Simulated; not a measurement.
Relaxed structure of HF on the (110) surface of InP, one molecule per 84.6 Å² (the molecule's atoms stand last):

```yaml
crystal:
  lattice:
    - [7.73375, 0.00000, 0.00000]
    - [0.00000, 10.93717, 0.00000]
    - [0.00000, 0.00000, 23.99411]
  atoms:
    - { symbol: In, position: [0.25000, 0.25000, 0.33342] }
    - { symbol: In, position: [0.25000, 0.75000, 0.33342] }
    - { symbol: In, position: [0.75000, 0.25000, 0.33342] }
    - { symbol: In, position: [0.75000, 0.75000, 0.33342] }
    - { symbol: P, position: [0.25000, 0.50000, 0.33342] }
    - { symbol: P, position: [0.25000, 0.00000, 0.33342] }
    - { symbol: P, position: [0.75000, 0.50000, 0.33342] }
    - { symbol: P, position: [0.75000, 0.00000, 0.33342] }
    - { symbol: In, position: [0.50000, 0.50000, 0.41399] }
    - { symbol: In, position: [0.50000, 0.00000, 0.41399] }
    - { symbol: In, position: [0.00000, 0.50000, 0.41399] }
    - { symbol: In, position: [0.00000, 0.00000, 0.41399] }
    - { symbol: P, position: [0.50000, 0.75000, 0.41399] }
    - { symbol: P, position: [0.50000, 0.25000, 0.41399] }
    - { symbol: P, position: [0.00000, 0.75000, 0.41399] }
    - { symbol: P, position: [0.00000, 0.25000, 0.41399] }
    - { symbol: In, position: [0.75463, 0.75055, 0.50295] }
    - { symbol: In, position: [0.73872, 0.25080, 0.50325] }
    - { symbol: In, position: [0.25325, 0.75010, 0.50301] }
    - { symbol: In, position: [0.23845, 0.24970, 0.50408] }
    - { symbol: P, position: [0.75382, 0.00041, 0.49669] }
    - { symbol: P, position: [0.75874, 0.49977, 0.49685] }
    - { symbol: P, position: [0.25298, 0.00008, 0.49685] }
    - { symbol: P, position: [0.25574, 0.49913, 0.49806] }
    - { symbol: In, position: [0.00223, 0.99912, 0.57233] }
    - { symbol: In, position: [0.00655, 0.49820, 0.57399] }
    - { symbol: In, position: [0.50342, 0.00218, 0.57175] }
    - { symbol: In, position: [0.50757, 0.50629, 0.57144] }
    - { symbol: P, position: [0.98597, 0.24882, 0.57809] }
    - { symbol: P, position: [0.00392, 0.74912, 0.57807] }
    - { symbol: P, position: [0.48772, 0.24942, 0.57916] }
    - { symbol: P, position: [0.50461, 0.75285, 0.57774] }
    - { symbol: F, position: [0.28319, 0.41871, 0.66263] }
    - { symbol: H, position: [0.33266, 0.34878, 0.64379] }
```

All numbers below come from an electronic-structure code, DFT PBE+D3(BJ), scalar-relativistic, plane waves, PAW. Settings: cutoff 420 eV, Γ-centred mesh 3×2×1 on the computed 34-atom cell, Gaussian smearing of 0.10 eV; no spin polarisation. A dipole correction removes the field between periodic images along c.

The slab and the molecular layer are also computed alone at these places.

Task: How does the adsorption energy per molecule split into interaction and deformation?

Result: E_ads = -0.384 eV: interaction of the rigid parts -0.442 eV, deformation of the slab +0.025 eV, deformation of the molecule with its lateral interactions +0.032 eV.

Task: How much charge moves across the plane at z = 14.67 Å, midway between slab and molecule?

Result: About 0.01 electrons a cell move down to the slab; half the integral of |Δρ| is 0.26 e.

The reference crystal is the rock-salt form of InP, which isn't its usual structure.

Wall times, where recorded: PBE+D3(BJ) cell relaxation (2 atoms), 4.3 s on 4 threads; PBE+D3(BJ) single point (3 runs, 2 to 34 atoms), 2.3 to 27 s each on 4 threads; PBE+D3(BJ) relaxation (4 runs, 2 to 34 atoms), 37 s to 9.8 min each on 1 to 4 threads. They ran on various Arm Neoverse and Intel Xeon processors (where recorded). Launch command of the longest: `dft run input.yaml --threads 4 --pin off --max-ram 10240MiB --backend cpu --events-out ev --progress --plain --runs-dir out`. This isn't a like-for-like benchmark. Some hosts were shared, so the times are rough. The program was a development build.
